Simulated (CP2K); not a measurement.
The system is TlF.

```xyz
2
Lattice="4.0742 0.0000 0.0000 0.5224 4.0405 0.0000 -2.2983 -2.0203 2.6898" Properties=species:S:1:pos:R:3 pbc="T T T"
Tl    0.0000    0.0000    0.0000
F     2.2983    2.0203    0.0000
```

Program: CP2K 2026.2. Alike in all runs: task single point; potentials or basis POTENTIAL_UZH Tl GTH-PBE-q13, F GTH-PBE-q7; TZVP-MOLOPT-PBE-GTH basis; no spin polarisation; cell as given; k mesh 10 × 10 × 10; smearing fermi-dirac 0.05 eV.

**Question.** Order these runs on this cell by their band gap on the k mesh, lowest first.
A. level OLYP
B. level optB88-vdW; cutoff of the non-local correlation (Ry) 300
C. level PBEsol

**Answer.** C (1.85 eV), B (2.02 eV), A (2.54 eV).

Caveats: spin-orbit coupling is left out, which as a rule narrows the gap of such compounds by several tenths of an eV; the basis of atomic orbitals isn't converged, which shifts pressures, moduli and gaps.

A k mesh can miss the band edges.

Runs at the PBE level aren't shown here.

Wall times with 2 atoms in the input: PBEsol single point, 87 s; optB88-vdW single point, 91 s; OLYP single point, 95 s. They ran on one thread of Arm Neoverse V1. Each time covers all that its run computed. The hosts were shared with other jobs, which can slow a run.
